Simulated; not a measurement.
Input and command of a calculation (plane waves; scalar-relativistic PAW potentials unless the input names others):

```yaml
crystal:
  lattice:
    - [4.182, 0.0, 0.0]
    - [0.0, 4.182, 0.0]
    - [0.0, 0.0, 4.182]
  atoms:
    - { symbol: Rb, position: [0.0, 0.0, 0.0] }
    - { symbol: V, position: [0.5, 0.5, 0.5], spin: 2.54 }
    - { symbol: F, position: [0.5, 0.5, 0.0] }
    - { symbol: F, position: [0.0, 0.5, 0.5] }
    - { symbol: F, position: [0.5, 0.0, 0.5] }
basis:
  ecutwfc: 420
kpoints:
  mp_grid: { grid: [6, 6, 6] }
hamiltonian:
  xc: lda+u
  hubbard: { sites: [{ species: V, l: d, u_eff: 3.25 }] }
scf:
  occupations: { method: gaussian, width: 0.02 }
  max_iter: 80
output:
  forces: true
  eigenvalues: true
  stress: true
magnetization:
  spin_polarized: true
```

```bash
dft run input.yaml --threads 1 --pin off --max-ram 2560MiB --backend cpu --events-out ev --progress --plain --runs-dir out
```

Question: What will the program do with this input?

Answer: The program refuses it, because of an unknown functional (hamiltonian.xc: "pbe" → "lda+u"). With the sound run's settings it is accepted.

Abridged log:
```
Error: YAML parse error: error: line 17 column 7: hamiltonian.xc: unknown variant `lda+u`, expected one of `lda`, `lda-pw`, `pw92`, `pbe`, `pbesol`, `rpbe`, `revpbe`, `blyp`, `pbe0`, `revpbe0`, `b3lyp`, `b3lyp5`, `hse06`, `wpbeh`, `hiss`, `lc_wpbe`, `cam_b3lyp`, `hf`, `r2scan`, `r2scanh`, `r2scan0`, `r2scan50`
  --> <input>:17:7
   |
15 |   mp_grid: { grid: [6, 6, 6] }
16 | hamiltonian:
17 |   xc: lda+u
   |       ^ hamiltonian.xc: unknown variant `lda+u`, expected one of `lda`, `lda-pw`, `pw92`, `pbe`, `pbesol`, `rpbe`, `revpbe`, `blyp`, `pbe0`, `revpbe0`, `b3lyp`, `b3lyp5`, `hse06`, `wpbeh`, `hiss`, `lc_wpbe`, `cam_b3lyp`, `hf`, `r2scan`, `r2scanh`, `r2scan0`, `r2scan50`
18 |   hubbard: { sites: [{ species: V, l: d, u_eff: 3.25 }] }
19 | scf:
   |
```